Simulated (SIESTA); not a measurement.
LaSb:

```xyz
2
Lattice="0.0000 3.2450 3.2450 3.2450 0.0000 3.2450 3.2450 3.2450 0.0000" Properties=species:S:1:pos:R:3 pbc="T T T"
La    0.0000    0.0000    0.0000
Sb    3.2450    3.2450    3.2450
```

Base run:

- Program: SIESTA 5.4.2
- Functional: BLYP
- Potentials or basis: PseudoDojo 0.4 standard (PBE files)
- Basis: DZP (energy shift 0.003 Ry; two zetas on semicore shells)
- Grid cutoff: 800 Ry
- Energy shift: 0.003 Ry
- k mesh: 7 × 7 × 7
- Occupations: fermi-dirac, width 0.05 eV
- Spin: no spin polarisation

Its results: band gap on the k mesh none (metal or under the smearing width); pressure 5.3 GPa.

Task: The run is repeated on the same cell with these changes: functional from BLYP to vdW-DF-cx. What comes out?

Result: Band gap on the k mesh none (metal or under the smearing width); pressure 0.2 GPa.

Caveats: the potentials were made for another functional, which shifts forces and pressure; spin-orbit coupling is left out, which moves the levels of the heavy elements; the basis of atomic orbitals isn't converged, which shifts pressures, moduli and gaps.

Wall-clock times with 2 atoms in the input: BLYP band structure, 54 s; vdW-DF-cx band structure, 81 s. They ran on one thread of Arm Neoverse V2. Launch command: `siesta LaSb.fdf > LaSb.out 2>&1`. Each time covers all that its run computed. The hosts were shared with other jobs.
